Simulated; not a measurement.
Wanted: the native input for a run.

* Task: single point
* Functional: PBE
* Potentials or basis: built-in PAW
* Cutoff: 420 eV (not typed: the program's choice for these potentials)
* k mesh: 7 × 7 × 4
* Occupations: gaussian, width 0.015 eV
* Spin: collinear spin, ferromagnetic start
* Starting moments: [7.0, 0.0, 0.0, 0.0, 0.0] μB

EuZn2Sb2:

```xyz
5
Lattice="4.5109 0.0000 0.0000 -2.2554 3.9065 0.0000 0.0000 0.0000 7.5225" Properties=species:S:1:pos:R:3 pbc="T T T"
Eu    0.0000    0.0000    0.0000
Sb    0.0000    2.6043    2.0117
Sb    2.2554    1.3022    5.5108
Zn    0.0000    2.6043    4.8031
Zn    2.2554    1.3022    2.7194
```

The cell is a database's computed one.

These files were run (other wordings do the same):

input.yaml

```yaml
crystal:
  lattice:
    - [4.5108652591, 0.0, 0.0]
    - [-2.2554326296, 3.9065239075, 0.0]
    - [0.0, 0.0, 7.52254615]
  atoms:
    - { symbol: Eu, position: [0.0, 0.0, 0.0], spin: 7.0 }
    - { symbol: Sb, position: [0.3333333333, 0.6666666667, 0.26742567] }
    - { symbol: Sb, position: [0.6666666667, 0.3333333333, 0.73257433] }
    - { symbol: Zn, position: [0.3333333333, 0.6666666667, 0.63849701] }
    - { symbol: Zn, position: [0.6666666667, 0.3333333333, 0.36150299] }
hamiltonian:
  xc: pbe
  pseudopotentials: { kind: paw }
magnetization:
  spin_polarized: true
kpoints:
  mp_grid: { grid: [7, 7, 4] }
scf:
  occupations: { method: gaussian, width: 0.015 }
output:
  forces: true
  stress: true
  eigenvalues: true
```

Potentials or basis: built-in PAW.

Command:

```console
$ dft run input.yaml --threads 2 --pin off --max-ram 5632MiB --backend cpu --events-out ev --progress --plain --runs-dir out
```

It gave:

| Item | Value |
| --- | --- |
| Pressure | 0.8 GPa |
| Largest force | 0.180 eV/Å |
| Band gap on the k mesh | none (metal or under the smearing width) |
| Net moment | 6.96 μB per cell |
| Absolute moment | 7.15 μB per cell |
| Site moments | Eu +6.84; Sb -0.02; Zn -0.00 μB |

Caveat: spin-orbit coupling is left out, which moves the levels of the heavy elements; a cell with one magnetic atom can't hold antiferromagnetic order, which such compounds often take; without U or exact exchange the f levels are misplaced, which can close gaps and shift moments and volumes.

Wall time 6.5 s on 2 threads of AMD EPYC 9R45 96-Core Processor (Zen 5), with other jobs on the host, peak memory 0.68 GiB.
